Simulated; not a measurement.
Level of theory: DFT PBE, scalar-relativistic, plane waves, PAW, and for the lanthanide a 4f-in-core norm-conserving potential. Settings: cutoff 690 eV, Γ-centred meshes spaced at most about 0.3 Å⁻¹ (2π included), Gaussian smearing. No spin polarisation.

Temperature and zero-point effects are left out.

Two forms of Tm₂Te₃ were relaxed alike.

A.

```xyz
5
Lattice="2.1641 1.2494 11.0115 -2.1641 1.2494 11.0115 0.0000 -2.4989 11.0115" Properties=species:S:1:pos:R:3 pbc="T T T"
Tm    0.0000    0.0000   20.0314
Tm    0.0000    0.0000   13.0030
Te    0.0000    0.0000    7.4573
Te    0.0000    0.0000   25.5772
Te    0.0000    0.0000    0.0000
```

B.

```xyz
5
Lattice="3.6728 2.1205 3.7817 -3.6728 2.1205 3.7817 0.0000 -4.2410 3.7817" Properties=species:S:1:pos:R:3 pbc="T T T"
Tm    0.0000    0.0000    3.5897
Tm    0.0000    0.0000    7.7556
Te    1.1279   -1.9535    5.6726
Te    1.1279    1.9535    5.6726
Te   -2.2557    0.0000    5.6726
```

Question: Which would you expect to be lower, and how large is the difference?

Answer: A is lower, by 139 meV/atom. A has the tetradymite type, space group R-3m (No. 166), 35.7 Å³/atom and a gap of 1.08 eV on its mesh; B has space group R32 (No. 155), 35.3 Å³/atom and a gap of 0.95 eV. In A, around Tm lie 3 Te at 2.95 Å and 3 Te at 3.20 Å; Te on a site of symmetry 3m is surrounded by 3 Tm at 2.95 Å; around Te on a site of symmetry -3m lie 6 Tm at 3.20 Å. In B, Tm has 6 Te at 3.06–3.07 Å; Te is surrounded by 4 Tm at 3.06–3.07 Å. Both come from invented guesses. The lowest form computed isn't among them: it has space group Fddd (No. 70), 34.0 Å³/atom, is reached from a Materials Project cell (its symmetry changed) and lies 63 meV/atom below the best shown.

Weakly bound directions are ill-defined at this level, which has no dispersion term (R-3m), and this can change margins and order among such cells. These runs have no spin–orbit coupling, which can matter for Te. Kohn–Sham gaps at this level usually fall short of measured ones. The missing spin–orbit coupling can work the other way here. Cells relaxed within their symmetry can be saddle points. Some types were kept out of the candidates beforehand, so the set may lack a known form.

The lanthanide is trivalent by construction, without f bands, f moments or other valences.
